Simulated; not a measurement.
Structures of CsGeBr3: which is lowest?

Plane-wave DFT with scalar-relativistic PAW potentials, cutoff 420 eV, Γ-centred meshes chosen by cell and gap, Gaussian smearing with energies taken to zero width. Every cell was relaxed (cell and atoms) in a run of its own, within the symmetry of its start. Functional: PBE.

Relaxed structures (starts from databases or built by putting these elements on another compound's sites):
A. Pm-3m, 5 atoms in the computed cell, a = 5.608 Å; sites (symmetry × multiplicity) Cs m-3m × 1, Ge m-3m × 1, Br 4/mm.m × 3; start: database
B. R3m, 5 atoms in the computed cell, a = 8.033 Å, c = 10.286 Å; sites (symmetry × multiplicity) Cs 3m × 3, Ge 3m × 3, Br .m × 9; start: database

Rank them by energy. Could pressure change the order?

| structure | group | E − E(lowest) (meV/atom) | V (Å³/atom) | gap on mesh (eV) |
| --- | --- | --- | --- | --- |
| B | R3m | 0.0 | 38.32 | 1.43 |
| A | Pm-3m | 17.6 | 35.27 | 0.75 |

B is lowest, 18 meV/atom under A. A is denser by 3.05 Å³/atom, so pressure favours it: ΔE/ΔV, with ΔE in eV and 1 eV/Å³ = 160.2 GPa, gives about 0.9 GPa for equal enthalpy if both cells were rigid, a rough figure since the two compress differently. Other structures may lie lower than all of these, and vibrations aren't counted.

Spin-orbit coupling is left out, which matters for the bands of heavy elements.

Time and hardware: of two timed runs behind this (PBE cell relaxation; inputs of 5 atoms), the shorter took 8.7 s of wall time and the longer 31 s, on 1 to 4 threads of Arm Neoverse V2 or Intel Xeon Platinum 8375C (Ice Lake). The hosts were shared, so the times are rough. The program was a development build.
